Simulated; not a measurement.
# W: grain boundaries, part 2 of 2

This session works out the energy and extra width of a symmetric tilt boundary, starting from W.

DFT PBE, scalar-relativistic, plane waves, PAW. Earlier steps stand in the parts before.

## 9. Relaxation

input.yaml

```yaml
crystal:
  lattice:
    - [2.7570398384, 0.0, 0.0]
    - [0.0, 4.5022272031, 0.0]
    - [0.0, 0.0, 15.8961725261]
  atoms:
    - { symbol: W, position: [0.6666666667, 0.5, 0.0407985532] }
    - { symbol: W, position: [1.0, 0.5, 0.2043198086] }
    - { symbol: W, position: [0.6666666667, 0.0, 0.2860804363] }
    - { symbol: W, position: [0.3333333333, 0.0, 0.1225591809] }
    - { symbol: W, position: [0.3333333333, 0.5, 0.367841064] }
    - { symbol: W, position: [0.0, 0.0, 0.4496016918] }
    - { symbol: W, position: [0.1666666667, 0.5, 0.949765213] }
    - { symbol: W, position: [0.5, 0.5, 0.7862439576] }
    - { symbol: W, position: [0.1666666667, 0.0, 0.7044833299] }
    - { symbol: W, position: [0.8333333333, 0.0, 0.8680045853] }
    - { symbol: W, position: [0.8333333333, 0.5, 0.6227227022] }
    - { symbol: W, position: [0.5, 0.0, 0.5409620745] }
basis:
  ecutwfc: 420
kpoints:
  mp_grid: { grid: [12, 8, 3] }
hamiltonian:
  xc: pbe
scf:
  occupations: { method: gaussian, width: 0.1 }
output:
  forces: true
  stress: true
  eigenvalues: true
  populations: true
  write_density: true
  write_potential: true
  elf: true
  volumetric_format: npy
relax:
  adjacent_minimum: "off"
  f_tol: 0.02
  max_steps: 60
  cell: { fix: [a, b, alpha, beta, gamma], stress_tol: 0.1 }
```

Run with:

```sh
> dft run input.yaml --threads 4 --pin off --max-ram 11264MiB --backend cpu --events-out ev --progress --plain --runs-dir out
```

What it wrote, shortened:

```text
Warning: RAYON_NUM_THREADS=4 ignored (pool sized by the plan → 4); use --threads N
[...]
Pseudopotentials: kind: paw
Pseudopotential: W, paw, valence charge 14, recommended cutoff 420 eV (normal), W.paw
Functional definition: PBE
[...]
Crystal: 12 atoms, lattice volume = 197.316 Å³
Basis set: ecut = 420 eV, 3855 PW (Γ), exchange–correlation on 40×64×216 points (8 copies of the dense FFT grid, shifted against one another)
[...]
relax step   6: F+E_penalty+E_count = -124611.93527652 eV  Δ(F+E_penalty+E_count) = -9.092e-3 eV  max|allowed force component| = 5.953e-2 eV/Å  Δτ_max = 0.0148 Å  P = -2.665 GPa  Ω = 215.361 Å³  energy of the carried Pulay correction = -8.637e-3 eV  fix = [a, b, alpha, beta, gamma]  [...]
SCF iter   2: F=—  HF=-124611.935762 eV  |F-HF|=—  |Δ(HF+E_count)|=   1.47e-4  Δρ=4.91e-4  dr2=3.32e-4  ethr=1.00e-6  ⟨swp⟩=1.0  Hψ=7070  notcnv=0
```

## 10. More of the same log: symmetric tilt boundary Sigma 3 (2 1 1), mirror between planes, shift [0.5, 0]

The log, continued:

```text
SCF iter   3: F=—  HF=-124611.935718 eV  |F-HF|=—  |Δ(HF+E_count)|=   4.36e-5  Δρ=1.17e-4  dr2=5.58e-5  ethr=1.98e-7  ⟨swp⟩=2.2  Hψ=11172  notcnv=0
SCF iter   4: F=—  HF=-124611.936171 eV  |F-HF|=—  |Δ(HF+E_count)|=   4.53e-4  Δρ=2.36e-5  dr2=1.22e-6  ethr=3.32e-8  ⟨swp⟩=1.9  Hψ=7413  notcnv=0
SCF iter   5: F=—  HF=-124611.936171 eV  |F-HF|=—  |Δ(HF+E_count)|=   4.86e-8  Δρ=1.12e-5  dr2=6.78e-7  ethr=1.32e-10  ⟨swp⟩=13.2  Hψ=53273  notcnv=0
SCF iter   6: F=-124611.936171 eV  HF=-124611.936171 eV  |F-HF|=2.63e-8  |Δ(HF+E_count)|=   4.18e-8  Δρ=2.35e-6  dr2=4.12e-8  ethr=1.32e-10  ⟨swp⟩=8.1  Hψ=46201  notcnv=0
SCF 7 converged in 6 iterations: F = -124611.936171 eV  dr2 = 4.12e-8
relax step   7: F+E_penalty+E_count = -124611.93617105 eV  Δ(F+E_penalty+E_count) = -8.945e-4 eV  max|allowed force component| = 1.712e-2 eV/Å  Δτ_max = 0.0091 Å  P = -2.663 GPa  Ω = 215.392 Å³  energy of the carried Pulay correction = -8.651e-3 eV  fix = [a, b, alpha, beta, gamma]  reactions: a -3.922, b -4.118 GPa  (6 SCF iters, dr2 threshold 2.22e-7 eV, accepted)
Basis set: ecut = 420 eV, 4223 PW (Γ), exchange–correlation on 40×64×240 points (8 copies of the dense FFT grid, shifted against one another)
Initial wavefunctions: pseudopotential atomic-orbital guess (no wavefunctions were taken with the density)
iter 1 solved again at ethr=3.76e-8 eV; its pass at ethr=3.10e-3 eV (dr2=6.32e-5 eV) is discarded
SCF iter   1: F=—  HF=-124611.943599 eV  |F-HF|=—  |Δ(HF+E_count)|=         —  Δρ=3.41e-4  dr2=1.69e-5  ethr=3.76e-8  ⟨swp⟩=4.2  Hψ=49828  notcnv=0
preconditioner: auto → Kerker (q_TF=auto, 2.618 Å⁻¹)  [metal: Δε(μ)=0.016 eV  Ē_g=4.664 eV  σ=0.100 eV  W_gap=0.09  n_scr=54 (ndim 8)  ℏωp=21.5 eV  f_vac=0.002  D(μ)=7.34/eV (n_scr^D=44)]
SCF iter   2: F=—  HF=-124611.943871 eV  |F-HF|=—  |Δ(HF+E_count)|=   2.72e-4  Δρ=1.77e-4  dr2=4.65e-6  ethr=1.00e-8  ⟨swp⟩=1.0  Hψ=7070  notcnv=0
SCF iter   3: F=—  HF=-124611.943985 eV  |F-HF|=—  |Δ(HF+E_count)|=   1.14e-4  Δρ=5.92e-6  dr2=3.07e-8  ethr=2.77e-9  ⟨swp⟩=2.9  Hψ=13369  notcnv=0
SCF iter   4: F=—  HF=-124611.943985 eV  |F-HF|=—  |Δ(HF+E_count)|=   1.62e-8  Δρ=1.49e-6  dr2=8.28e-9  ethr=1.83e-11  ⟨swp⟩=2.0  Hψ=9636  notcnv=0
SCF iter   5: F=—  HF=-124611.943985 eV  |F-HF|=—  |Δ(HF+E_count)|=  2.76e-10  Δρ=6.50e-7  dr2=3.51e-9  ethr=4.93e-12  ⟨swp⟩=2.0  Hψ=9475  notcnv=0
SCF iter   6: F=—  HF=-124611.943985 eV  |F-HF|=—  |Δ(HF+E_count)|=  2.47e-10  Δρ=3.60e-7  dr2=1.25e-9  ethr=2.09e-12  ⟨swp⟩=1.1  Hψ=7074  notcnv=0
SCF iter   7: F=-124611.943985 eV  HF=-124611.943985 eV  |F-HF|=8.73e-11  |Δ(HF+E_count)|=  4.37e-11  Δρ=1.93e-7  dr2=2.08e-10  ethr=1.00e-12  ⟨swp⟩=8.3  Hψ=33483  notcnv=0
SCF 8 converged in 7 iterations: F = -124611.943985 eV  dr2 = 2.08e-10
relax step   8: F+E_penalty+E_count = -124611.94398530 eV  Δ(F+E_penalty+E_count) = -7.814e-3 eV  max|allowed force component| = 1.662e-2 eV/Å  Δτ_max = 0.0000 Å  P = -2.675 GPa  Ω = 215.392 Å³  fix = [a, b, alpha, beta, gamma]  reactions: a -3.942, b -4.138 GPa  stress off target by 5.57e-2 GPa on what of the cell is left free  SCF on the basis re-selected at this cell (its energy is not comparable with the rows above)  (7 SCF iters)
basis re-selected at this cell: Δ(F+E_penalty+E_count) = -7.814e-3 eV, ΔP = -0.012 GPa vs the last step (what re-selecting the basis moved, of the pressure what is left beyond the Pulay correction that the steps carried, after the strain that the cell walked since its last selection, with what the two solves' SCF thresholds leave and, on support functions, any second-order correction that the steps lacked; it is no measure of the basis error at this ecutwfc). The dense FFT grid was sized anew with the basis: this SCF ran on 20×32×120 points, the steps before it on 20×32×108, so part of this shift can come from that change (see relax.cell in the input reference). This SCF's stress stands 5.57e-2 GPa from its target on what of the cell is left free (relax.cell.stress_tol is 1.00e-1 GPa) and its largest allowed force component is 1.66e-2 eV/Å (relax.f_tol is 2.00e-2 eV/Å): within both
SCF converged after 7 iterations
Free energy (F): -124611.943985 eV
Harris-Foulkes:  -124611.943985 eV  (|F-HF|=8.73e-11)
Internal energy: -124611.907285 eV  (E = F + TS)
E sigma→0 (E₀):  -124611.925635 eV
Entropy (-TS):   -0.036700 eV (-3.058 meV/atom)
Fermi energy:    19.234070 eV
--- Per-component energies (eV) ---
  E_band       = -1478.061911
  E_kinetic    = 5382.083402
  E_local      = -10257.226108  (includes V_loc(G=0)·N_el)
  E_nonlocal   = 12.182471
  E_hartree    = 3868.256680
  E_xc         = -3193.539318
  E_vxc        = -2852.742958  (∫ρ·V_xc dr)
  E_paw        = -102749.650331  (= ΣΔE_a)
  E_vpaw       = -1498.870715  (= ΣTr[D̂ρ^β])
  E_aug_tail   = -0.000738  (compensation charges beyond the density's cutoff)
  E_ewald      = -17674.013344
  E_smearing   = -0.036700  (= −TS)
  E_closure    = 0.000000  (closes the sum)
  Σ components = -124611.943985   (vs F -124611.943985, Δ=0.00e0)
--- Forces (eV/Å), atoms counted from 1 ---
  atom   1  W     -0.00411750     0.00000000    -0.01659018
  atom   2  W      0.01292439    -0.00000000    -0.00309454
  atom   3  W     -0.01294290     0.00000000     0.00305123
  atom   4  W     -0.00208750     0.00000000     0.00527962
  atom   5  W      0.00210210     0.00000000    -0.00527492
  atom   6  W      0.00412142     0.00000000     0.01661841
  atom   7  W     -0.00411750     0.00000000     0.01659018
  atom   8  W      0.01292439    -0.00000000     0.00309454
  atom   9  W     -0.01294290     0.00000000    -0.00305123
  atom  10  W     -0.00208750    -0.00000000    -0.00527962
  atom  11  W      0.00210210     0.00000000     0.00527492
  atom  12  W      0.00412142     0.00000000    -0.01661841
  max |Σ_I F_I| component: 1.50e-8 eV/Å
--- Stress (GPa, compression-positive) ---
       -3.942273      -0.000000      -0.000000
       -0.000000      -4.138004      -0.000000
       -0.000000      -0.000000       0.055700
  P = ⅓ Tr σ = -2.6749 GPa (-26.749 kbar)
--- Band table (eV; the first three rows and the last of 70) ---
  k-point 0: bands = ["-54.6657", "-54.6654", "-54.5841", "-54.5833", "-54.5569", "-54.5569", "-54.5497", "-54.5494", "-54.2646", "-54.2638", "-54.2186", "-54.2180", "-19.4590", "-19.4551", "-19.2488", "-19.2427", "-19.1929", "-19.1651", "-19.1545", "-19.1362", "-18.9099", "-18.9083", "-18.8832", "-18.8479", "-18.8203", "-18.7149", "-18.6728", "-18.5200", "-18.4999", "-18.4946", "-18.4423", "-18.4401", "-18.4393", "-18.4052", "-18.3992", "-18.3530", "-18.3451", "-18.3354", "-18.2632", "-18.2346", "-18.2157", "-18.1966", "-18.1399", "-18.1152", "-18.0913", "-18.0905", "-17.9755", "-17.9742", "10.3836", "10.6797", "11.8261", "12.7221", "13.6040", "13.7786", "13.9752", "14.3879", "14.9139", "15.0101", "15.0610", "15.0904", "16.0812", "16.1519", "16.2282", "16.3964", "16.5595", "16.8215", "16.8897", "17.0001", "17.1109", "17.3416", "17.3691", "17.4067", "17.6303", "17.7979", "17.9166", "17.9483", "18.1322", "18.3083", "18.3360", "18.3394", "18.3552", "18.4101", "18.4737", "18.8042", "18.9473", "19.4676", "19.7147", "20.3705", "20.4866", "20.6854", "20.7186", "20.8095", "20.8531", "20.9575", "21.1303", "21.3074", "21.4828", "21.5679", "21.7286", "21.7522", "21.8886"]
  k-point 1: bands = ["-54.6656", "-54.6655", "-54.5839", "-54.5835", "-54.5569", "-54.5569", "-54.5497", "-54.5495", "-54.2644", "-54.2640", "-54.2185", "-54.2181", "-19.4581", "-19.4561", "-19.2469", "-19.2439", "-19.1874", "-19.1738", "-19.1502", "-19.1410", "-18.9019", "-18.8894", "-18.8878", "-18.8556", "-18.8142", "-18.7771", "-18.6003", "-18.5247", "-18.5150", "-18.5050", "-18.4415", "-18.4403", "-18.4387", "-18.4315", "-18.3683", "-18.3545", "-18.3445", "-18.3394", "-18.2576", "-18.2445", "-18.2081", "-18.1997", "-18.1334", "-18.1211", "-18.0911", "-18.0907", "-17.9752", "-17.9745", "10.4419", "10.5850", "12.0244", "12.4425", "13.8073", "13.8090", "13.9808", "14.2477", "14.9595", "15.0127", "15.0582", "15.0679", "16.1159", "16.1896", "16.1962", "16.3110", "16.6203", "16.7794", "16.8985", "16.9780", "17.1282", "17.2178", "17.4386", "17.5460", "17.6286", "17.6468", "18.0386", "18.0446", "18.1423", "18.1845", "18.2413", "18.2848", "18.4131", "18.4749", "18.4906", "18.7295", "19.0250", "19.4403", "19.8127", "20.3144", "20.5641", "20.6193", "20.6608", "20.7785", "20.8726", "20.9365", "21.1528", "21.2268", "21.5032", "21.5453", "21.7347", "21.7460", "21.9904"]
  k-point 2: bands = ["-54.6616", "-54.6613", "-54.5828", "-54.5821", "-54.5605", "-54.5605", "-54.5504", "-54.5501", "-54.2653", "-54.2645", "-54.2192", "-54.2186", "-19.4310", "-19.4284", "-19.3076", "-19.2806", "-19.2399", "-19.2265", "-19.0947", "-19.0689", "-18.9202", "-18.8515", "-18.8473", "-18.8326", "-18.8057", "-18.7305", "-18.6743", "-18.5505", "-18.5338", "-18.4595", "-18.4450", "-18.4341", "-18.4225", "-18.4071", "-18.3902", "-18.3678", "-18.3667", "-18.3276", "-18.2660", "-18.2570", "-18.2352", "-18.2176", "-18.1238", "-18.1158", "-18.0894", "-18.0891", "-17.9741", "-17.9732", "10.5559", "10.8501", "11.9416", "12.7959", "13.5639", "13.7860", "13.9926", "14.2223", "14.8099", "14.8156", "14.9293", "15.0572", "16.0221", "16.1321", "16.1679", "16.3968", "16.5216", "16.5898", "16.7551", "17.0795", "17.1042", "17.3371", "17.5507", "17.5681", "17.5704", "17.7070", "17.9604", "18.0789", "18.0848", "18.3003", "18.4099", "18.4615", "18.4990", "18.5854", "18.6820", "18.9738", "19.0525", "19.1970", "19.8361", "20.1781", "20.3860", "20.5356", "20.8343", "20.8633", "20.8842", "21.0132", "21.0347", "21.3094", "21.5226", "21.5390", "21.6115", "21.6239", "21.8705"]
  k-point 69: bands = ["-54.5541", "-54.5541", "-54.5541", "-54.5541", "-54.5099", "-54.5099", "-54.5099", "-54.5099", "-54.1915", "-54.1915", "-54.1915", "-54.1915", "-19.4767", "-19.4767", "-19.4767", "-19.4767", "-19.3051", "-19.3051", "-19.3051", "-19.3051", "-19.1529", "-19.1529", "-19.1529", "-19.1529", "-18.9112", "-18.9112", "-18.9112", "-18.9112", "-18.8282", "-18.8282", "-18.8282", "-18.8282", "-18.6230", "-18.6230", "-18.6230", "-18.6230", "-18.5291", "-18.5291", "-18.5291", "-18.5291", "-18.3286", "-18.3286", "-18.3286", "-18.3286", "-18.2138", "-18.2138", "-18.2138", "-18.2138", "13.7745", "13.7745", "13.7745", "13.7745", "14.9443", "14.9443", "14.9443", "14.9443", "15.2608", "15.2608", "15.2608", "15.2608", "16.0371", "16.0371", "16.0371", "16.0371", "16.3089", "16.3089", "16.3089", "16.3089", "16.8171", "16.8171", "16.8171", "16.8171", "17.9513", "17.9513", "17.9513", "17.9513", "18.4012", "18.4012", "18.4012", "18.4012", "19.0196", "19.0196", "19.0196", "19.0196", "20.4340", "20.4340", "20.4340", "20.4340", "20.9242", "20.9242", "20.9242", "20.9242", "21.2367", "21.2367", "21.2367", "21.2367", "21.9741", "21.9741", "21.9741", "21.9741", "23.5096"]
--- Relaxed structure (7 steps of the walk, 7 accepted, 1 SCFs on fresh bases) ---
  F+E_penalty+E_count = -124611.94398530 eV   max|allowed force component| = 1.662e-2 eV/Å   (the final SCF, on the basis selected at the relaxed cell)
  cell:  # Å, volume = 215.3925 Å³
    - [2.7570398384, 5.935892797415079e-127, -1.7690040140728145e-127]
    - [9.693272347749884e-127, 4.5022272031, 6.655577808259594e-81]
    - [-1.0199487368809321e-126, 2.3499083526511024e-80, 17.35242106662126]
  atoms:
    - { symbol: W, position: [0.6939225514824331, 0.5000000000000001, 0.06520403419455788] }
    - { symbol: W, position: [0.9997995200506308, 0.5000000000000001, 0.2103721376812069] }
    - { symbol: W, position: [0.6668678129440933, -1.1541204491552577e-18, 0.2801919219005862] }
    - { symbol: W, position: [0.33099810079370817, 1.7159524400246214e-18, 0.13131425553983267] }
    - { symbol: W, position: [0.33566809320933283, 0.5000000000000001, 0.3592496781400455] }
    - { symbol: W, position: [-0.027256078480198728, -4.751302402039148e-18, 0.42535975698415174] }
    - { symbol: W, position: [0.1939225514824332, 0.5000000000000001, 0.9253597320221091] }
    - { symbol: W, position: [0.49979952005063105, 0.5000000000000001, 0.7801916285354596] }
    - { symbol: W, position: [0.16686781294409336, 1.1541204491552743e-18, 0.7103718443160805] }
    - { symbol: W, position: [0.8309981007937081, -1.7159524400246378e-18, 0.8592495106768342] }
    - { symbol: W, position: [0.8356680932093328, 0.5000000000000001, 0.6313140880766211] }
    - { symbol: W, position: [0.4727439215198012, 4.751302402039155e-18, 0.5652040092325149] }
--- Löwdin populations: 12 sites ---
  site symbol       q [e]
     0      W     13.9384
     1      W     13.8519
     2      W     13.8519
     3      W     13.8367
     4      W     13.8367
     5      W     13.9384
     6      W     13.9384
     7      W     13.8519
     8      W     13.8519
     9      W     13.8367
    10      W     13.8367
    11      W     13.9384
  spilling = 0.008882 (of n_electrons = 168.000000)
```

It took 7.5 min on 4 threads of Arm Neoverse V1, shared host; peak memory 1.4 GiB.

The steps of the relaxation:

```
step  energy from step 1 (eV/cell)  largest force component (eV/Å)  pressure (GPa)  volume (Å³)
   1                        0.0000                         22.1371           36.50       197.32
   2                      -11.7874                          6.4683           16.49       200.69
   3                      -14.2416                          3.3221            1.82       209.82
   4                      -15.1793                          0.7645           -5.69       218.70
   5                      -15.3561                          0.1630           -2.87       215.47
   6                      -15.3652                          0.0595           -2.67       215.36
   7                      -15.3661                          0.0171           -2.66       215.39
   8                      -15.3739                          0.0166           -2.67       215.39
```

Step 1 is the start. Step 8 repeats the geometry before on a plane-wave basis chosen anew for that cell, so the energy can jump there without any move; the table keeps such jumps.

| input's cell | before | after | change |
| --- | --- | --- | --- |
| a (Å) | 2.757 | 2.757 | -0.0 % |
| b (Å) | 4.502 | 4.502 | -0.0 % |
| c (Å) | 15.896 | 17.352 | +9.2 % |
| volume (Å³/atom) | 16.44 | 17.95 | +9.2 % |

The largest move, 0.43 Å, apart from the change of the cell, is shared by several atoms, W1 among them.

Site by site:

```
atom  Löwdin electrons
  W1             13.94
  W2             13.85
  W3             13.85
  W4             13.84
  W5             13.84
  W6             13.94
  W7             13.94
  W8             13.85
  W9             13.85
 W10             13.84
 W11             13.84
 W12             13.94
```

The Löwdin counts miss 1.49 of the 168 electrons, which the atomic orbitals do not span, so they are no charges.

Density in a lattice plane of the grid's cell (edges 2.76 and 17.35 Å, at 0.000 of the third edge), which holds W.

Ten even steps from '0' (0.04 e/Å³) to '9' (5.25 e/Å³):
```
000000
200024
910188
000001
352000
988101
011000
014730
029971
000000
951017
950017
000000
101797
001584
000000
179710
058400
000000
000000
```
Columns run along the first of these edges and rows up along the second, over one cell in 6 and 20 even steps from the bottom left corner. Atoms in the plane (fractional): W at (0.67, 0.28), W at (0.33, 0.13), W at (0.97, 0.43), W at (0.17, 0.71), W at (0.83, 0.86), W at (0.47, 0.57).

ELF in the same plane.

Ten even steps from ' ' (0.08) to '@' (0.73):
```
  ::::..    
==::++::**%%
@@======%%  
--==++--..--
##%%==..==::
@@..%%======
..----==++--
==::%%@@**::
++++%%--@@--
**++--====++
##%%--**==%%
%%%%::==--@@
----==::----
--==--@@++@@
..==::@@@@##
==----======
--@@++@@====
--%%@@##::++
::      ::--
            
```
Columns run along the first of these edges and rows up along the second, over one cell in 6 and 20 even steps from the bottom left corner. Atoms in the plane (fractional): W at (0.67, 0.28), W at (0.33, 0.13), W at (0.97, 0.43), W at (0.17, 0.71), W at (0.83, 0.86), W at (0.47, 0.57).

Both are smooth fields of the valence electrons: close to the nuclei they are not physical.

Outside the cores ELF peaks at 0.60 between the atoms, 1.5 Å from W.

Derived from the relaxed structure:

* boundary energy (mJ/m²): 3846
* excess width (Å): 0.88
* gap on the mesh (eV): 0

## 11. What came out

The summary covers parts 1 to 2.

```
                                                quantity                                                                  value
      Σ3 (211) boundary, mirror on a plane, shift [0, 0]   boundary energy 732 mJ/m²; excess width 0.10 Å; gap on the mesh 0 eV
Σ3 (211) boundary, mirror between planes, shift [0.5, 0]  boundary energy 3846 mJ/m²; excess width 0.88 Å; gap on the mesh 0 eV
              step 6, run with xc lda+u (against step 4)                                                                refused
```

In words: By boundary energy the Σ3 (211) boundary, mirror on a plane, shift [0, 0] comes lowest, at 732 mJ/m², and the Σ3 (211) boundary, mirror between planes, shift [0.5, 0] highest, at 3846 mJ/m². The value is an upper bound among shifts, in a cell thin enough for its two boundaries to interact. The starts' symmetry was kept, so distortions that break it were not tested. Spin-orbit coupling is left out for W.
